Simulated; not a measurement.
## Cd₅B₃ClO₉: field gradients at two levels of theory

Cell: a structure deposited in the COD, ions relaxed with PBE at fixed cell.

```cif
data_Cd5B3ClO9
_symmetry_space_group_name_H-M 'Cm'
_symmetry_Int_Tables_number 8
_cell_length_a 8.1720
_cell_length_b 16.0610
_cell_length_c 3.4741
_cell_angle_alpha 90.000
_cell_angle_beta 99.294
_cell_angle_gamma 90.000
loop_
_atom_site_label
_atom_site_type_symbol
_atom_site_symmetry_multiplicity
_atom_site_Wyckoff_symbol
_atom_site_fract_x
_atom_site_fract_y
_atom_site_fract_z
Cd1 Cd 4 b 0.1377 0.8719 0.4336
Cd3 Cd 4 b 0.5128 0.1758 0.0877
Cd5 Cd 2 a 0.7128 0.0000 0.6899
B6 B 2 a 0.3789 0.0000 0.0262
B7 B 4 b 0.3295 0.6984 0.6630
Cl Cl 2 a 0.9508 0.0000 0.2884
O10 O 4 b 0.3002 0.9238 0.9805
O12 O 2 a 0.5498 0.0000 0.1257
O13 O 4 b 0.6914 0.1467 0.6534
O15 O 4 b 0.4837 0.3197 0.8747
O17 O 4 b 0.3172 0.7707 0.4448
```

One atom of each set is listed; the run and its k-mesh use a cell of 18 atoms with edges of 9.01, 9.01, 3.47 Å.

First run. Computed with an electronic-structure code: DFT, PBE, plane waves and PAW, scalar-relativistic, 420 eV cutoff, Γ-centred 4×4×7 k-points, Fermi–Dirac smearing 0.02 eV.

```csv
site,V_zz (10²¹ V/m²),η
Cd1,4.09,0.38
Cd3,3.43,0.95
Cd5,-4.36,0.09
B6,2.63,0.09
B7,2.62,0.05
Cl,4.68,0.60
O10,-4.92,0.77
O12,-8.31,0.28
O13,-4.40,0.99
O15,-7.32,0.39
O17,-5.36,0.85
```

Second run. The same atoms and settings, except that the functional is LDA.

Problem. Given the first result, estimate the second.

Solution. 

```csv
site,V_zz,η,change of V_zz
Cd1,4.01,0.38,-0.08
Cd3,3.29,0.96,-0.14
Cd5,-4.17,0.12,+0.19
B6,2.63,0.09,0.00
B7,2.62,0.05,0.00
Cl,4.79,0.60,+0.11
O10,-4.69,0.71,+0.23
O12,-8.20,0.23,+0.11
O13,-4.18,0.92,+0.22
O15,-7.12,0.33,+0.20
O17,-5.23,0.77,+0.13
```

The largest change of V_zz is on O10, from -4.92 to -4.69. In per cent, |V_zz| changes by -4 to -2 on Cd, 0 on B, +2 on Cl, -5 to -1 on O (all sites that start above 0.5).

Without spin–orbit coupling (the program notes it for Cd) the gradients can shift by some per cent, and by up to a factor of two, as the program warns.
For the first run: At this cell the PBE pressure is 5 GPa, so with PBE the cell would grow if it were relaxed.
For the second run: At this cell the LDA pressure is -5 GPa, so with LDA the cell would shrink if it were relaxed.

Time and hardware: of two timed runs behind this (inputs of 18 atoms), the shorter needed 2.1 min of wall time and the longer 8 min, on one thread of Intel Xeon Platinum 8375C (Ice Lake). Launch command: `dft run input.yaml --threads 1 --pin off --max-ram 3072MiB --backend cpu --events-out ev --progress --plain --runs-dir out`. The hosts were shared, and the program was a development build.
